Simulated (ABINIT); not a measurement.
# ZrO2 (Fm-3m) in ABINIT: a series of runs

The runs below take ZrO2 through single point, with LDA, r2SCAN.

Everything below comes from runs of ABINIT 10.8.3 (patched build). Logs are shortened: lines on timing, memory, paths and dates and some standing lists are left out, and cuts for length are marked. The log counts tension as positive stress, the text compression.

## 1. The structure

The structure is cubic, space group Fm-3m (No. 225). The conventional cell has a = 5.090 Å, b = 5.090 Å, c = 5.090 Å, α = 90.00°, β = 90.00°, γ = 90.00°. Around Zr (site symmetry m-3m) lie 8 O at 2.20 Å. O (site symmetry -43m) has 4 Zr at 2.20 Å as nearest neighbours.

Measurements of this composition are mostly on another form, of space group No. 14.

## 2. Single point, LDA

Contents of run.abi:

```
# Pseudopotentials
pp_dirpath "./"
pseudos "Zr.LDA_PW-JTH.xml, O.LDA_PW-JTH.xml"

# Structure
acell 3*1.0
rprim
     0.0000000000     4.8094903812     4.8094903812
     4.8094903812     0.0000000000     4.8094903812
     4.8094903812     4.8094903812     0.0000000000
ntypat 2
znucl 40 8
natom 3
typat 1 2 2
xred
     0.0000000000     0.0000000000     0.0000000000
     0.7500000000     0.7500000000     0.7500000000
     0.2500000000     0.2500000000     0.2500000000

# Plane-wave basis
ecut 23.0
pawecutdg 45.0

# k points
kptopt 1
ngkpt 5 5 5
nshiftk 1
shiftk 0.0 0.0 0.0

# Exchange and correlation
ixc 7

# Bands and occupations
nband 16
occopt 3
tsmear 0.05 eV

# SCF cycle
nstep 100
tolvrs 1.0e-9

# Output
iomode 3
prtwf 0
prtden 0
prteig 0
prtebands 0
enunit 2
```

Potentials or basis: JTH PAW LDA v2.0.

The run is started by

```sh
> abinit run.abi > log 2>&1
```

run.abo:

```text
.Version 10.8.3 of ABINIT
 Symmetries : space group Fm -3 m (#225); Bravais cF (face-center cubic)
================================================================================
 Values of the parameters that define the memory need of the present run
     intxc =       0    ionmov =       0      iscf =      17    lmnmax =      18
     lnmax =       6     mgfft =      30  mpssoang =       3    mqgrid =    3001
     natom =       3  nloc_mem =       2    nspden =       1   nspinor =       1
    nsppol =       1      nsym =      48    n1xccc =       1    ntypat =       2
    occopt =       3   xclevel =       1
       mpw =        1180          nfft =       27000          nkpt =          10
 PAW method is used; the additional fine FFT grid is defined by:
   mgfftf=        45    nfftf =     91125
================================================================================
================================================================================

--------------------------------------------------------------------------------
------------- Echo of variables that govern the present computation ------------
--------------------------------------------------------------------------------
 -outvars: echo values of preprocessed input variables --------
            acell      1.0000000000E+00  1.0000000000E+00  1.0000000000E+00 Bohr
              amu      9.12240000E+01  1.59994000E+01
             ecut      2.30000000E+01 Hartree
           enunit           2
              ixc           7
         kptrlatt        5    0    0      0    5    0      0    0    5
          kptrlen      3.40082326E+01
            natom           3
            nband          16
            ngfft          30      30      30
          ngfftdg          45      45      45
             nkpt          10
            nstep         100
             nsym          48
           ntypat           2
           occopt           3
        pawecutdg      4.50000000E+01 Hartree
           prtden           0
        prtebands           0
           prteig           0
            prtwf           0
            rprim      0.0000000000E+00  4.8094903812E+00  4.8094903812E+00
                       4.8094903812E+00  0.0000000000E+00  4.8094903812E+00
                       4.8094903812E+00  4.8094903812E+00  0.0000000000E+00
          spgroup         225
           tolvrs      1.00000000E-09
           tsmear      1.83746611E-03 Hartree
            typat      1  2  2
           useylm           1
           xangst      0.0000000000E+00  0.0000000000E+00  0.0000000000E+00
                       3.8176090561E+00  3.8176090561E+00  3.8176090561E+00
                       1.2725363520E+00  1.2725363520E+00  1.2725363520E+00
            xcart      0.0000000000E+00  0.0000000000E+00  0.0000000000E+00
                       7.2142355718E+00  7.2142355718E+00  7.2142355718E+00
                       2.4047451906E+00  2.4047451906E+00  2.4047451906E+00
             xred      0.0000000000E+00  0.0000000000E+00  0.0000000000E+00
                       7.5000000000E-01  7.5000000000E-01  7.5000000000E-01
                       2.5000000000E-01  2.5000000000E-01  2.5000000000E-01
            znucl       40.00000    8.00000

================================================================================

 chkinp: Checking input parameters for consistency.

================================================================================
== DATASET  1 ==================================================================

--- !DatasetInfo
iteration_state: {dtset: 1, }
dimensions: {natom: 3, nkpt: 10, mband: 16, nsppol: 1, nspinor: 1, nspden: 1, mpw: 1180, }
cutoff_energies: {ecut:  23.0, pawecutdg:  45.0, }
electrons: {nelect:   2.40000000E+01, charge:   0.00000000E+00, occopt:   3.00000000E+00, tsmear:   1.83746611E-03, }
meta: {optdriver: 0, ionmov: 0, optcell: 0, iscf: 17, paral_kgb: 0, }
...

 Exchange-correlation functional for the present dataset will be:
  LDA: Perdew-Wang 92 LSD fit to Ceperley-Alder data - ixc=7
  J.P.Perdew and Y.Wang, PRB 45, 13244 (1992)

 Real(R)+Recip(G) space primitive vectors, cartesian coordinates (Bohr,Bohr^-1):
 R(1)=  0.0000000  4.8094904  4.8094904  G(1)= -0.1039611  0.1039611  0.1039611
 R(2)=  4.8094904  0.0000000  4.8094904  G(2)=  0.1039611 -0.1039611  0.1039611
 R(3)=  4.8094904  4.8094904  0.0000000  G(3)=  0.1039611  0.1039611 -0.1039611
 Unit cell volume ucvol=  2.2249855E+02 bohr^3
 Angles (23,13,12)=  6.00000000E+01  6.00000000E+01  6.00000000E+01 degrees

 Coarse grid specifications (used for wave-functions):

 getcut: wavevector=  0.0000  0.0000  0.0000  ngfft=  30  30  30
         ecut(hartree)=     23.000   => boxcut(ratio)=   2.04531

 Fine grid specifications (used for densities):

 getcut: wavevector=  0.0000  0.0000  0.0000  ngfft=  45  45  45
         ecut(hartree)=     45.000   => boxcut(ratio)=   2.14224

--- Pseudopotential description ------------------------------------------------
- pspini: atom type   1  psp file is ./Zr.LDA_PW-JTH.xml
 Pseudopotential format is: paw10
 basis_size (lnmax)=  6 (lmn_size= 18), orbitals=   0   0   1   1   2   2
 Spheres core radius: rc_sph= 2.22030268
 Shapefunction is BESSEL type: shapef(r,l)=aa(1,l)*jl(q(1,l)*r)+aa(2,l)*jl(q(2,l)*r)
 Radius for shape functions =  2.22030268
 Compensation charge density is not taken into account in XC energy/potential

- pspini: atom type   2  psp file is ./O.LDA_PW-JTH.xml
 Pseudopotential format is: paw10
 basis_size (lnmax)=  4 (lmn_size=  8), orbitals=   0   0   1   1
 Spheres core radius: rc_sph= 1.41465230
 Shapefunction is SIN type: shapef(r)=[sin(pi*r/rshp)/(pi*r/rshp)]**2
 Radius for shape functions =  1.20231231
 Compensation charge density is not taken into account in XC energy/potential

   5.89078594E+02                                ecore*ucvol(ha*bohr**3)
--------------------------------------------------------------------------------

================================================================================

--- !BeginCycle
iteration_state: {dtset: 1, }
solver: {iscf: 17, nstep: 100, nline: 4, wfoptalg: 10, }
tolerances: {tolvrs: 1.00E-09, }
...

     iter   Etot(hartree)      deltaE(h)  residm     nres2
 ETOT  1  -80.294977457760    -8.029E+01 2.611E-01 9.398E+01
 ETOT  2  -80.264436723928     3.054E-02 2.186E-02 6.244E+01
 ETOT  3  -80.210484135769     5.395E-02 2.228E-03 2.587E+00
 ETOT  4  -80.209760082603     7.241E-04 6.175E-03 6.398E-01
 ETOT  5  -80.208716733351     1.043E-03 2.119E-04 1.510E-02
 ETOT  6  -80.208713081577     3.652E-06 1.692E-04 3.192E-04
 ETOT  7  -80.208714362055    -1.280E-06 2.301E-04 4.680E-04
 ETOT  8  -80.208713606040     7.560E-07 8.619E-05 9.561E-07
 ETOT  9  -80.208713618934    -1.289E-08 1.776E-04 9.423E-07
 ETOT 10  -80.208713617187     1.747E-09 5.687E-05 1.792E-08
 ETOT 11  -80.208713617173     1.371E-11 1.237E-04 8.836E-10

 At SCF step   11       nres2   =  8.84E-10 < tolvrs=  1.00E-09 =>converged.

 Cartesian components of stress tensor (hartree/bohr^3)
  sigma(1 1)=  3.42210140E-04  sigma(3 2)=  0.00000000E+00
  sigma(2 2)=  3.42210140E-04  sigma(3 1)=  0.00000000E+00
  sigma(3 3)=  3.42210140E-04  sigma(2 1)=  0.00000000E+00

--- !ResultsGS
iteration_state: {dtset: 1, }
comment   : Summary of ground state results
lattice_vectors:
- [  0.0000000,   4.8094904,   4.8094904, ]
- [  4.8094904,   0.0000000,   4.8094904, ]
- [  4.8094904,   4.8094904,   0.0000000, ]
lattice_lengths: [   6.80165,    6.80165,    6.80165, ]
lattice_angles: [ 60.000,  60.000,  60.000, ] # degrees, (23, 13, 12)
lattice_volume:   2.2249855E+02
convergence: {deltae:  1.371E-11, res2:  8.836E-10, residm:  1.237E-04, diffor: null, }
etotal    :  -8.02087136E+01
entropy   :   0.00000000E+00
fermie    :   3.73326923E-01
cartesian_stress_tensor: # hartree/bohr^3
- [  3.42210140E-04,   0.00000000E+00,   0.00000000E+00, ]
- [  0.00000000E+00,   3.42210140E-04,   0.00000000E+00, ]
- [  0.00000000E+00,   0.00000000E+00,   3.42210140E-04, ]
pressure_GPa:  -1.0068E+01
xred      :
- [  0.0000E+00,   0.0000E+00,   0.0000E+00, Zr]
- [  7.5000E-01,   7.5000E-01,   7.5000E-01,  O]
- [  2.5000E-01,   2.5000E-01,   2.5000E-01,  O]
cartesian_forces: # hartree/bohr
- [  4.37391265E-31,  -7.28985441E-31,  -4.37391265E-31, ]
- [  3.06173885E-30,  -7.28985441E-31,   4.37391265E-31, ]
- [ -3.49913012E-30,   1.45797088E-30,   8.75811540E-47, ]
force_length_stats: {min:   9.56055443E-31, max:   3.79072429E-30, mean:   2.64145120E-30, }
...

 Integrated electronic density in atomic spheres:
 ------------------------------------------------
 Atom  Sphere_radius  Integrated_density
    1        2.22030          8.86242198
    2        1.41465          4.60406777
    3        1.41465          4.60406777

================================================================================

 ----iterations are completed or convergence reached----

 Mean square residual over all n,k,spin=   87.829E-08; max=  12.365E-05
 reduced coordinates (array xred) for    3 atoms
       0.000000000000      0.000000000000      0.000000000000
       0.750000000000      0.750000000000      0.750000000000
       0.250000000000      0.250000000000      0.250000000000
 rms dE/dt=  1.0401E-29; max dE/dt=  1.6829E-29; dE/dt below (all hartree)
    1       0.000000000000      0.000000000000      0.000000000000
    2      -0.000000000000     -0.000000000000     -0.000000000000
    3      -0.000000000000      0.000000000000      0.000000000000

 cartesian coordinates (angstrom) at end:
    1      0.00000000000000     0.00000000000000     0.00000000000000
    2      3.81760905609242     3.81760905609242     3.81760905609242
    3      1.27253635203081     1.27253635203081     1.27253635203081

 cartesian forces (hartree/bohr) at end:
    1      0.00000000000000    -0.00000000000000    -0.00000000000000
    2      0.00000000000000    -0.00000000000000     0.00000000000000
    3     -0.00000000000000     0.00000000000000     0.00000000000000
 frms,max,avg= 1.6793057E-30 3.4991301E-30   0.000E+00  0.000E+00  0.000E+00 h/b

 cartesian forces (eV/Angstrom) at end:
    1      0.00000000000000    -0.00000000000000    -0.00000000000000
    2      0.00000000000000    -0.00000000000000     0.00000000000000
    3     -0.00000000000000     0.00000000000000     0.00000000000000
 frms,max,avg= 8.6353371E-29 1.7993251E-28   0.000E+00  0.000E+00  0.000E+00 e/A
 length scales=  1.000000000000  1.000000000000  1.000000000000 bohr
              =  0.529177210544  0.529177210544  0.529177210544 angstroms
 Fermi (or HOMO) energy (hartree) =   0.37333   Average Vxc (hartree)=  -0.45030
 Eigenvalues (hartree) for nkpt=  10  k points:
 kpt#   1, nband= 16, wtk=  0.00800, kpt=  0.0000  0.0000  0.0000 (reduced coord)
  -1.44086   -0.62809   -0.62809   -0.62809   -0.34079   -0.24257    0.12499    0.12499
   0.12499    0.29904    0.29904    0.29904    0.43807    0.43807    0.55292    0.66437
      occupation numbers for kpt#   1
   2.00000    2.00000    2.00000    2.00000    2.00000    2.00000    2.00000    2.00000
   2.00000    2.00000    2.00000    2.00000    0.00000    0.00000    0.00000    0.00000
 prteigrs : prtvol=0 or 1, do not print more k-points.

 Fermi (or HOMO) energy (eV) =  10.15874   Average Vxc (eV)= -12.25323
 Eigenvalues (   eV  ) for nkpt=  10  k points:
 kpt#   1, nband= 16, wtk=  0.00800, kpt=  0.0000  0.0000  0.0000 (reduced coord)
 -39.20786  -17.09119  -17.09119  -17.09119   -9.27324   -6.60072    3.40113    3.40113
   3.40113    8.13716    8.13716    8.13716   11.92045   11.92045   15.04568   18.07844
 prteigrs : prtvol=0 or 1, do not print more k-points.

--- !EnergyTerms
iteration_state     : {dtset: 1, }
comment             : Components of total free energy in Hartree
kinetic             :  2.72145571925314E+01
hartree             :  1.41027497870820E+01
xc                  : -1.25618169086965E+01
Ewald energy        : -6.75616558131765E+01
psp_core            :  2.64756154435852E+00
local_psp           : -5.68715622751906E+01
PAW spherical_terms :  1.28214465808803E+01
internal            : -8.02087198922114E+01
'-kT*entropy'       :  1.87990621797807E-15
total_energy        : -8.02087198922114E+01
total_energy_eV     : -2.18259045728267E+03
...

--- !EnergyTermsDC
iteration_state     : {dtset: 1, }
comment             : '"Double-counting" decomposition of free energy'
band_energy         : -5.22705793901963E+00
Ewald energy        : -6.75616558131765E+01
psp_core            :  2.64756154435852E+00
xc_dc               : -1.13565939109823E+01
PAW spherical_terms :  1.28903250164654E+00
internal            : -8.02087136171734E+01
'-kT*entropy'       :  1.87990621797807E-15
total_energy_dc     : -8.02087136171734E+01
total_energy_dc_eV  : -2.18259028653018E+03
...

--- !EnergyTermsWithPAWCore
iteration_state     : {dtset: 1, }
comment             : 'Components of total free energy, including PAW core contributions'
Total energy        : -3.74475825325366E+03
Total energy DC     : -3.74475824697863E+03
Total energy (eV)   : -1.01900063227111E+05
Total energy DC (eV): -1.01900063056358E+05
...

 Cartesian components of stress tensor (hartree/bohr^3)
  sigma(1 1)=  3.42210140E-04  sigma(3 2)=  0.00000000E+00
  sigma(2 2)=  3.42210140E-04  sigma(3 1)=  0.00000000E+00
  sigma(3 3)=  3.42210140E-04  sigma(2 1)=  0.00000000E+00

-Cartesian components of stress tensor (GPa)         [Pressure= -1.0068E+01 GPa]
- sigma(1 1)=  1.00681699E+01  sigma(3 2)=  0.00000000E+00
- sigma(2 2)=  1.00681699E+01  sigma(3 1)=  0.00000000E+00
- sigma(3 3)=  1.00681699E+01  sigma(2 1)=  0.00000000E+00

== END DATASET(S) ==============================================================
================================================================================

 -outvars: echo values of variables after computation  --------
            acell      1.0000000000E+00  1.0000000000E+00  1.0000000000E+00 Bohr
           etotal     -8.0208713617E+01
            fcart      4.3739126474E-31 -7.2898544123E-31 -4.3739126474E-31
                       3.0617388532E-30 -7.2898544123E-31  4.3739126474E-31
                      -3.4991301179E-30  1.4579708825E-30  8.7581154020E-47
            rprim      0.0000000000E+00  4.8094903812E+00  4.8094903812E+00
                       4.8094903812E+00  0.0000000000E+00  4.8094903812E+00
                       4.8094903812E+00  4.8094903812E+00  0.0000000000E+00
           strten      3.4221014039E-04  3.4221014039E-04  3.4221014039E-04
                       0.0000000000E+00  0.0000000000E+00  0.0000000000E+00
           xangst      0.0000000000E+00  0.0000000000E+00  0.0000000000E+00
                       3.8176090561E+00  3.8176090561E+00  3.8176090561E+00
                       1.2725363520E+00  1.2725363520E+00  1.2725363520E+00
             xred      0.0000000000E+00  0.0000000000E+00  0.0000000000E+00
                       7.5000000000E-01  7.5000000000E-01  7.5000000000E-01
                       2.5000000000E-01  2.5000000000E-01  2.5000000000E-01
 Calculation completed.
```

Wall time 5.7 s (1 thread of Arm Neoverse V2, shared host); peak memory 0.11 GiB.

What came out:

* Free energy: -2182.5903 eV
* Pressure: -10.1 GPa
* Band gap on the k mesh: 3.44 eV, indirect (least direct gap 3.78 eV)
* Valence electrons inside the program's atomic spheres: Zr 8.86; O 4.60

Levels at points of the mesh, in eV from the valence-band top:
```
           k point  band 9  band 10  band 11  band 12  band 13  band 14  band 15  band 16
(0.00, 0.00, 0.00)   -5.08    -0.35    -0.35    -0.35     3.44     3.44     6.56     9.59
```

Caveat: the k mesh is coarse (spacing up to 0.43 Å⁻¹), so the values aren't converged; an odd mesh through Γ misses points on the zone boundary, where band edges often lie.

## 3. Single point, r2SCAN

Contents of run.abi:

```
pp_dirpath "./"
pseudos "Zr.GGA_PBE-JTH.xml, O.GGA_PBE-JTH.xml"

acell 6.8016465252 6.8016465252 6.8016465252
rprim
     0.0000000000     0.7071067812     0.7071067812
     0.7071067812     0.0000000000     0.7071067812
     0.7071067812     0.7071067812     0.0000000000
ntypat 2
znucl 40 8
natom 3
typat 1 2 2
xcart
     0.0000000000     0.0000000000     0.0000000000
     3.8176090587     3.8176090587     3.8176090587
     1.2725363529     1.2725363529     1.2725363529 Angstrom

ecut 761.918815 eV
pawecutdg 50.0

kptopt 1
ngkpt 7 7 7
nshiftk 1
shiftk 0.0 0.0 0.0

ixc -497498
usekden 1
pawxcdev 0

nband 16
occopt 3
tsmear 0.05 eV

nstep 100
tolvrs 1.0e-7

iomode 3
prtwf 0
prtden 0
prteig 0
prtebands 0
enunit 2
```

Potentials or basis: JTH PAW PBE v2.0.

The run is started by

```sh
> abinit run.abi > log 2>&1
```

Wall time 68 s (1 thread of Arm Neoverse V2, shared host); peak memory 0.15 GiB.

It converged, with:

- Free energy: -1801.5908 eV
- Pressure: -1.2 GPa
- Band gap on the k mesh: 3.97 eV, indirect (least direct gap 4.43 eV)
- Valence electrons inside the program's atomic spheres: Zr 8.81; O 4.66

Levels at points of the mesh, in eV from the valence-band top:
| k point | band 9 | band 10 | band 11 | band 12 | band 13 | band 14 | band 15 | band 16 |
| --- | --- | --- | --- | --- | --- | --- | --- | --- |
| (0.00, 0.00, 0.00) | -5.22 | -0.46 | -0.46 | -0.46 | 3.97 | 3.97 | 7.27 | 10.05 |

Caveat: totals of a meta-GGA on PAW files have another zero than those of a GGA; the PAW data sets were made with another functional, which shifts forces and pressure a little; an odd mesh through Γ misses points on the zone boundary, where band edges often lie.
